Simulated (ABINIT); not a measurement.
Runs of ABINIT 10.8.3 (patched build) on Fe. The structure is cubic, space group Im-3m (No. 229). Conventional cell: a = 2.886 Å, b = 2.886 Å, c = 2.886 Å, α = 90.00°, β = 90.00°, γ = 90.00°. Fe (site symmetry m-3m) has 8 Fe at 2.50 Å as nearest neighbours. 

| task | level | potentials or basis | k mesh | mesh quality | gap on the mesh (eV) | moment (μB) |
| --- | --- | --- | --- | --- | --- | --- |
| band structure | LDA-PZ | JTH PAW LDA v2.0 | 13 × 13 × 13 | not flagged | none | 2.15 |
| band structure | HCTH407 | JTH PAW PBE v2.0 | 13 × 13 × 13 | not flagged | none | (a) |
| single point | LDA | JTH PAW LDA v2.0 | 8 × 8 × 8 | coarse | none | 2.34 |
| single point | PBEsol | JTH PAW PBE v2.0 | 10 × 10 × 10 | not flagged | none | (b) |
| band structure | LDA | JTH PAW LDA v2.0 | 13 × 13 × 13 | not flagged | none | 2.20 |
| band structure | BP86 | JTH PAW PBE v2.0 | 13 × 13 × 13 | not flagged | none | 2.18 |
| single point | PBEsol | JTH PAW PBE v2.0 | 5 × 5 × 5 | coarse | none | 2.08 |
| band structure | WC | JTH PAW PBE v2.0 | 13 × 13 × 13 | not flagged | none | (c) |

Alike in all rows: spin collinear, ferromagnetic start; cell as given; cutoff (eV) 463; smearing fermi-dirac 0.05 eV.

Q: Estimate the missing entries.

A: (a) 2.64; (b) 2.17; (c) 2.21.

Caveats: some runs use coarse meshes.

A gap of «none» marks a metal or a gap under the smearing width.

Runs at the PBE level aren't shown here.

Wall time of the runs: LDA single point, 6.7 s; PBEsol single point (2 runs), 9.1 to 17 s each; LDA-PZ band structure, 21 s; WC band structure, 24 s; LDA band structure, 27 s; HCTH407 band structure, 34 s; BP86 band structure, 35 s. They ran on one thread of Arm Neoverse V2. Launch command: `abinit run.abi > log 2>&1`. The times give a sense of scale, and aren't a controlled comparison. The hosts were shared with other jobs, which can slow a run.
